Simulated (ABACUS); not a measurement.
The system is SnSb (Stistaite).

```
Sb Sn
1.0
     2.15341    1.24327    3.57375
    -2.15341    1.24327    3.57375
     0.00000   -2.48655    3.57375
Sb Sn
1 1
Direct
  0.50000 0.50000 0.50000
  0.00000 0.00000 0.00000
```

```yaml
Program: ABACUS 3.10.1
Task: single point
Functional: PBE
Potentials_or_basis: PseudoDojo NC SR 0.4.1 PBE standard
Cutoff: 1102 eV
Density_cutoff: 4408 eV
Basis: plane waves
k_mesh: 8 × 8 × 8
Occupations: fermi-dirac, width 0.05 eV
Spin: no spin polarisation
```

On this cell: pressure 1.8 GPa; largest force under 0.003 eV/Å; band gap on the k mesh none (metal or under the smearing width).

The same run follows on a disturbed copy (atoms moved at random, drawn with an rms of 0.05 Å):

```xyz
2
Lattice="2.1534 1.2433 3.5737 -2.1534 1.2433 3.5737 0.0000 -2.4865 3.5737" Properties=species:S:1:pos:R:3 pbc="T T T"
Sb    0.0014   -0.0033    5.4027
Sn    0.0293   -0.0195    0.0237
```

**Question.** What does the disturbed cell give?

**Answer.** The energy (extrapolated to zero smearing) moves by +0.7 meV/atom; pressure 1.8 GPa; largest force 0.075 eV/Å; band gap on the k mesh none (metal or under the smearing width).

Forces on the atoms (eV/Å):
```
Sb   0.057 -0.033 -0.036
Sn  -0.057  0.033  0.036
```

Stress tensor (GPa, compression positive):
```
 2.07  0.01 -0.01
 0.01  2.09  0.01
-0.01  0.01  1.29
```

Of two timed runs behind this (PBE single point; inputs of 2 atoms), the shorter needed 22 s of wall time and the longer 84 s, on 4 MPI ranks of Intel Xeon Platinum 8488C (Sapphire Rapids). Launch command: `OMP_NUM_THREADS=1 mpirun -np 4 abacus > log`. The hosts were shared, so the times are rough.
